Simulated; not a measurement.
Method: DFT PBE, scalar-relativistic, plane waves, PAW. All cells share a 420 eV cutoff and Γ-centred k meshes spaced at most about 0.3 Å⁻¹ (about 0.25 or finer for metals, 2π included). No spin polarisation.

These are static total energies at zero pressure.

**Question.** Order these relaxed structures of BeP2 by energy, lowest first, with the energy over the lowest of them.
A.

```xyz
3
Lattice="4.2620 0.0000 0.0000 -2.1310 3.6910 0.0000 0.0000 0.0000 2.4109" Properties=species:S:1:pos:R:3 pbc="T T T"
Be    0.0000    0.0000    1.2055
P     0.0000    2.4607    1.2055
P     2.1310    1.2303    1.2055
```

B.

```xyz
24
Lattice="5.0331 -5.0330 0.0000 5.0331 5.0330 0.0000 -2.5105 0.0000 7.5319" Properties=species:S:1:pos:R:3 pbc="T T T"
Be   -0.6120   -0.6101    6.9799
Be    1.8748    1.8768    6.9555
Be    5.6809   -1.8768    0.5764
Be    8.1677    0.6101    0.5520
Be    3.1300   -1.8768    3.1895
Be    0.6432    0.6101    3.2140
Be    4.4257    1.8768    4.3424
Be    6.9125   -0.6101    4.3180
P     4.4055    4.4599    1.8830
P     6.9755    1.8899    1.8610
P     1.8355    1.8899    1.9050
P     4.4055   -0.6823    1.8830
P     5.6472    3.1412    0.5921
P     3.1514    0.6435    0.6255
P     4.4043   -0.6435    6.9064
P     1.9085   -3.1412    6.9399
P     5.6596    0.6435    3.1404
P     3.1638    3.1412    3.1739
P     1.8961   -0.6435    4.3915
P     3.1502    0.6823    5.6490
P     5.7202   -1.8899    5.6270
P     0.5802   -1.8899    5.6709
P     4.3919   -3.1412    4.3581
P     3.1502   -4.4599    5.6490
```

**Answer.** B (0 meV/atom), A (791 meV/atom). Forms: B C2/c; A P6/mmm. Counting P atoms around Be (those within 1.25 times the shortest such distance or 1.15 times the sum of covalent radii; the shortest distance is added where it is long for a bond): B has Be 4; A has Be 6 from 2.5 Å. B holds P–P units of three or more atoms (shortest 2.22 Å); A holds P–P bonds in all directions (shortest 2.41 Å). Origin: A, invented; B, reached from a Materials Project cell.

Cells relaxed within their symmetry can be saddle points. Some candidate types were left out of the draw beforehand, so a known form may be missing.
